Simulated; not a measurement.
**CuCl2: the effect of functional**

CuCl2:

```
Cu Cl
1.0
    -2.23973    2.23973    6.81386
     2.23973   -2.23973    6.81386
     2.23973    2.23973   -6.81386
Cu Cl
1 2
Cartesian
  0.0000 0.0000 0.0000
  2.2397 0.0000 0.0000
  0.0000 2.2397 0.0000
```

Measurements of this composition are mostly on another form, of space group No. 12.

The cell isn't the ideal one: volume scaled by 0.98.

Alike in all runs:

- Program: an electronic-structure code
- Task: single point
- Potentials or basis: built-in PAW
- k mesh: 8 × 8 × 8
- Occupations: fermi-dirac, width 0.05 eV
- Spin: no spin polarisation

Task: One run gave: pressure 0.2 GPa. Which functional did it use?
A. r2SCAN
B. PBEsol
C. LDA

Result: A.

| functional | cutoff | pressure (GPa) |
| --- | --- | --- |
| LDA | 420 eV (not typed: the program's choice for these potentials) | -1.5 |
| PBEsol | 420 eV (not typed: the program's choice for these potentials) | -0.5 |
| r2SCAN | 500 eV (not typed: the program's choice for these potentials) | 0.2 |

Caveats: an odd number of electrons without spin polarisation forces a metal; a magnetic or distorted state may lie lower; the run has no spin polarisation; the PAW data sets come from PBE, with cores solved anew for the run's functional, which leaves a small shift of forces and pressure.

Wall time of the runs with 3 atoms in the input: PBEsol single point, 7 s; LDA single point, 8.2 s; r2SCAN single point, 29 s. They ran on one thread of Intel Xeon at 2.3 GHz. Launch command: `dft run input.yaml --threads 1 --pin off --max-ram 3584MiB --backend cpu --events-out ev --progress --plain --runs-dir out`. Each time covers all that its run computed. The hosts were shared, and the program was a development build.
